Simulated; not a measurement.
TaC: equation of state with BPBE

The system is TaC.

```
CELL_PARAMETERS angstrom
0.00000 2.22300 2.22300
2.22300 0.00000 2.22300
2.22300 2.22300 0.00000
ATOMIC_POSITIONS crystal
Ta 0.00000 0.00000 0.00000
C 0.50000 0.50000 0.50000
```

- Program: an electronic-structure code
- Task: equation of state
- Functional: BPBE
- Potentials or basis: built-in PAW
- Cutoff: 420 eV
- Density cutoff: 1680 eV
- k mesh: 10 × 10 × 10
- Occupations: fermi-dirac, width 0.05 eV
- Spin: no spin polarisation

The equilibrium volume is 11.20 Å³/atom and the bulk modulus is 324 GPa. The pressure derivative of the bulk modulus is 4.2.

Energy against volume, from the lowest point:
| volume (Å³/atom) | energy (meV/atom) |
| --- | --- |
| 10.326 | 80.14 |
| 10.546 | 43.44 |
| 10.766 | 18.63 |
| 10.985 | 4.49 |
| 11.205 | 0.00 |
| 11.425 | 4.26 |
| 11.645 | 16.36 |

All runs of the series together: 4.3 s on 2 threads of Arm Neoverse V2 (shared host).

Caveat: the potentials were made for another functional, which shifts forces and pressure. The run has no spin-orbit coupling, so splittings on Ta are missing.
